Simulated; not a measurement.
Bands of LaZn

```
La Zn
1.0
     3.75622    0.00000    0.00000
     0.00000    3.75622    0.00000
     0.00000    0.00000    3.75622
La Zn
1 1
Cartesian
  0.0000 0.0000 0.0000
  1.8781 1.8781 1.8781
```

Atoms are numbered in the order listed.

The cell is the one relaxed in the Materials Project (mp-2615), not relaxed further here; entries there can be hypothetical.

No spin–orbit coupling, which matters for the heavy atoms here.

Theory: DFT, PBE, all-electron LAPW, scalar-relativistic.

Sampling and basis: a Γ-centred 9×9×9 k mesh, Fermi–Dirac smearing of 0.08 eV, basis error target 0.5 meV/atom, no spin polarisation.

Points in fractions of the reciprocal vectors of this cell: Γ (0, 0, 0), X (0, 0.5, 0), M (0.5, 0.5, 0), R (0.5, 0.5, 0.5). The path joins them by straight lines in the order Γ–X–M–Γ–R–X–R–M; legs that retrace an earlier one aren't tabulated. Energies are in eV from the Fermi level.

Problem. Metal or insulator at this level of theory?

Solution. No gap opens: metallic or semimetallic.

Problem. Tabulate bands 21 to 28, counted from the lowest band of the run, along the path.

Solution. 
| k (1/Å) | point | band 21 | band 22 | band 23 | band 24 | band 25 | band 26 | band 27 | band 28 |
| --- | --- | --- | --- | --- | --- | --- | --- | --- | --- |
| 0.00 | Γ | -6.86 | -6.86 | -6.03 | -0.39 | -0.39 | 1.70 | 1.70 | 1.70 |
| 0.21 |  | -6.86 | -6.86 | -5.78 | -0.33 | -0.28 | 1.56 | 1.68 | 1.68 |
| 0.42 |  | -6.86 | -6.86 | -5.12 | -0.51 | -0.18 | 1.45 | 1.56 | 1.56 |
| 0.63 |  | -6.85 | -6.85 | -4.17 | -1.57 | 0.01 | 1.31 | 1.31 | 1.62 |
| 0.84 | X | -6.85 | -6.83 | -3.32 | -2.54 | 0.11 | 1.16 | 1.16 | 1.56 |
| 1.05 |  | -6.86 | -6.82 | -3.45 | -2.22 | 0.33 | 0.84 | 1.26 | 1.77 |
| 1.25 |  | -6.89 | -6.80 | -3.78 | -1.44 | 0.57 | 0.88 | 1.49 | 1.75 |
| 1.46 |  | -6.92 | -6.77 | -4.08 | -0.50 | 0.49 | 1.05 | 1.64 | 1.74 |
| 1.67 | M | -6.93 | -6.75 | -4.20 | 0.34 | 0.48 | 0.48 | 1.68 | 1.82 |
| 1.97 |  | -6.90 | -6.79 | -4.04 | -0.79 | 0.52 | 1.18 | 1.61 | 1.73 |
| 2.26 |  | -6.87 | -6.86 | -4.47 | -0.77 | 0.35 | 0.95 | 1.57 | 1.59 |
| 2.56 |  | -6.87 | -6.85 | -5.54 | -0.27 | -0.15 | 1.30 | 1.66 | 1.67 |
| 2.86 | Γ | -6.86 | -6.86 | -6.03 | -0.39 | -0.39 | 1.70 | 1.70 | 1.70 |
| 3.22 |  | -6.87 | -6.86 | -5.33 | -0.10 | -0.10 | 1.13 | 1.54 | 1.54 |
| 3.58 |  | -6.86 | -6.86 | -4.09 | -0.25 | -0.25 | 0.79 | 1.41 | 1.41 |
| 3.94 |  | -6.79 | -6.79 | -3.32 | -1.53 | -1.53 | 0.53 | 1.80 | 1.80 |
| 4.30 | R | -6.75 | -6.75 | -2.08 | -2.08 | -2.08 | -1.61 | 1.87 | 1.87 |
| 4.60 |  | -6.79 | -6.76 | -3.15 | -1.76 | -1.62 | 0.11 | 1.81 | 1.83 |
| 4.90 |  | -6.87 | -6.79 | -3.64 | -1.04 | -0.90 | 1.46 | 1.54 | 1.60 |
| 5.19 |  | -6.86 | -6.82 | -3.53 | -1.94 | 0.27 | 0.54 | 1.70 | 1.78 |
| 5.49 | X | -6.85 | -6.83 | -3.32 | -2.54 | 0.11 | 1.16 | 1.16 | 1.56 |
| 6.67 | R | -6.75 | -6.75 | -2.08 | -2.08 | -2.08 | -1.61 | 1.87 | 1.87 |
| 6.88 |  | -6.78 | -6.75 | -2.92 | -1.83 | -1.83 | -0.52 | 1.84 | 1.86 |
| 7.09 |  | -6.85 | -6.75 | -3.65 | -1.12 | -1.12 | 0.77 | 1.58 | 1.84 |
| 7.30 |  | -6.92 | -6.75 | -4.07 | -0.15 | -0.15 | 0.76 | 1.51 | 1.82 |
| 7.51 | M | -6.93 | -6.75 | -4.20 | 0.34 | 0.48 | 0.48 | 1.68 | 1.82 |

Cost: the run behind this (2 atoms in its input) took 13 s on one thread (processor not recorded). The program was a development build.
